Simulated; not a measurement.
MoS2 with Ge replacing Mo: gradients before and after relaxing the atoms

Start: a supercell of MoS2 (space group P6_3/mmc) built from a structure deposited in the COD, with all atoms left at the host's positions.

Space group P-6m2 (No. 187); a = 9.5070, c = 12.3240 Å, γ = 120.00°.

```
site  Wyckoff  site symmetry       x       y       z
  Ge       1a           -6m2  0.0000  0.0000  0.0000
 Mo2       6l            m..  0.0000  0.3333  0.0000
 Mo6       1c           -6m2  0.3333  0.6667  0.0000
 Mo8       1e           -6m2  0.6667  0.3333  0.0000
Mo10       3k            mm2  0.1111  0.8889  0.5000
Mo12       3k            mm2  0.1111  0.5556  0.5000
Mo14       3k            mm2  0.4444  0.2222  0.5000
 S19       2g            3m.  0.0000  0.0000  0.3730
 S20      12o              1  0.0000  0.3333  0.3730
 S24       2h            3m.  0.3333  0.6667  0.3730
 S26       2i            3m.  0.6667  0.3333  0.3730
 S28       6n            .m.  0.1111  0.8889  0.8730
 S30       6n            .m.  0.1111  0.5556  0.8730
 S32       6n            .m.  0.4444  0.2222  0.8730
```

One atom of each set is listed.

All values are calculated (DFT, PBE, plane waves and PAW, scalar-relativistic, 420 eV cutoff, Γ-centred 3×3×2 k-points, Fermi–Dirac smearing 0.01 eV), not measured.

The largest force at the start is 1.1 eV/Å. Relaxing the ions at fixed cell moves them by 0.078 Å at most (atom 4, Mo) and 0.036 Å rms.

```
site  moved (Å)              first shell before               first shell after  V_zz before (10²¹ V/m²)  η before
  Ge      0.000                   6 S at 2.41 Å                   6 S at 2.43 Å                    -4.22      0.00
 Mo2      0.078                   6 S at 2.41 Å              6 S at 2.38–2.41 Å                    -9.19      0.22
 Mo6      0.000                   6 S at 2.41 Å                   6 S at 2.41 Å                    -7.39      0.00
 Mo8      0.000                   6 S at 2.41 Å                   6 S at 2.41 Å                    -8.27      0.00
Mo14      0.000                   6 S at 2.41 Å                   6 S at 2.41 Å                    -7.39      0.01
 S19      0.003                  3 Mo at 2.41 Å                  3 Mo at 2.41 Å                    -5.30      0.00
 S26      0.003                  3 Mo at 2.41 Å                  3 Mo at 2.41 Å                    -5.12      0.00
 S28      0.065  2 Mo at 2.41 Å, 1 Ge at 2.41 Å  2 Mo at 2.41 Å, 1 Ge at 2.43 Å                    -3.50      0.08
 S30      0.036                  3 Mo at 2.41 Å             3 Mo at 2.38–2.41 Å                    -4.73      0.06
 S32      0.013                  3 Mo at 2.41 Å                  3 Mo at 2.41 Å                    -5.43      0.05
```

**Question.** How do the gradients change?

**Answer.** 

| site | V_zz after | η after | change of V_zz |
| --- | --- | --- | --- |
| Ge | -4.24 | 0.00 | -0.02 |
| Mo2 | -9.52 | 0.48 | -0.33 |
| Mo6 | -6.20 | 0.00 | +1.19 |
| Mo8 | -8.47 | 0.00 | -0.20 |
| Mo14 | -7.52 | 0.01 | -0.13 |
| S19 | -5.38 | 0.00 | -0.08 |
| S26 | -5.22 | 0.00 | -0.10 |
| S28 | -4.64 | 0.02 | -1.14 |
| S30 | -4.59 | 0.22 | +0.14 |
| S32 | -5.73 | 0.08 | -0.30 |

The largest change of V_zz is on Mo6, from -7.39 to -6.20. In per cent, |V_zz| changes by 0 on Ge, -16 to +4 on Mo, -3 to +33 on S (all sites that start above 2). Where |V_zz| stays above 0.1 and the axes keep their order, η moves most on Mo2, from 0.22 to 0.48. On S32, S30 V_xx and V_yy change places (or their axes turn by over 50°), so the two values of η hide a larger change. The table leaves out 4 of the 14 sites, with |V_zz| up to 7.56; their tensors move by 0.08 at most along any direction. The statements above cover all sites. The host's own positions weren't relaxed first, so part of the change far from the defect can be the host's relaxation.

The run isn't spin-polarised, and a state with spin may lie lower. The defect repeats with the cell of 54 atoms, so it feels its images: sites between two images don't show the values beside a lone defect, and zeros or small values of η there can come from the images' arrangement. Mo and S carry a gradient in the pure host already, so the values there aren't the defect's effect alone. The defect cell has no gap above 0.1 eV on its mesh, so the values can hang on the smearing and the k-mesh. Without spin–orbit coupling (the program notes it for Mo) the gradients can shift by some per cent, and by up to a factor of two as the program warns.
Before: The neighbours have not yet relaxed around the defect (largest force 1.1 eV/Å), and relaxing can change the values around it severalfold.
After: The relaxation keeps the site symmetry -6m2 of the start, so the impurity can't leave its site; a distortion that would localise the partly filled state isn't explored.

Run times: of two timed runs behind this (inputs of 54 atoms), the shorter took 87 s of wall time and the longer 5.5 min, on 4 threads of Arm Neoverse V2. Launch command: `dft run input.yaml --threads 4 --pin off --max-ram 8192MiB --backend cpu --events-out ev --progress --plain --runs-dir out`. The machines were shared, so the times are rough. The program was a development build.
